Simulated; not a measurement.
**Structures of HfTe3: which is lowest?**

Plane-wave DFT with scalar-relativistic PAW potentials, cutoff 420 eV, Γ-centred meshes chosen by cell and gap, Gaussian smearing with energies taken to zero width. Every cell was relaxed (cell and atoms) in a run of its own, within the symmetry of its start. Functional: PBE.

Relaxed structures (starts from databases or built by putting these elements on another compound's sites):
A. P6_3/mmc, 8 atoms in the computed cell, a = 5.153 Å, c = 9.480 Å; sites (symmetry × multiplicity) Hf -6m2 × 2, Te -6m2 × 2 + 3m. × 4; start: built
B. P2_1/m, 8 atoms in the computed cell, a = 5.953 Å, b = 3.913 Å, c = 10.606 Å, β = 95.3°; sites (symmetry × multiplicity) Hf m × 2, Te m × 2 + m × 2 + m × 2; start: built

Task: Rank them by energy. Could pressure change the order?

Result:
```csv
structure,group,E − E(lowest) (meV/atom),V (Å³/atom),gap on mesh (eV)
B,P2_1/m,0.0,30.75,0.00
A,P6_3/mmc,382,27.25,0.00
```

B is lowest, 382 meV/atom under A. A is denser by 3.50 Å³/atom, so pressure favours it: ΔE/ΔV, with ΔE in eV and 1 eV/Å³ = 160.2 GPa, gives about 17 GPa for equal enthalpy if both cells were rigid; at such pressures compression changes ΔV much, so this is a scale only. Without a dispersion term the weakly bound lowest cell is too large, so ΔV and this pressure are artefacts in part: a slight pressure closes the gap between layers first. Other structures may lie lower than all of these, and vibrations aren't counted.

Spin-orbit coupling is left out, which matters for the bands of heavy elements.

Run times: of two timed runs behind this (PBE cell relaxation; inputs of 8 atoms), the shorter took 3.3 min of wall time and the longer 8.4 min, on 1 to 2 threads of Intel Xeon 6975P-C (Granite Rapids) or Intel Xeon at 2.5 GHz (Skylake/Cascade Lake). Launch command of the longer: `dft run input.yaml --threads 1 --pin off --max-ram 2560MiB --backend cpu --events-out ev --progress --plain --runs-dir out`. The hosts were shared, so the times are rough. The program was a development build.
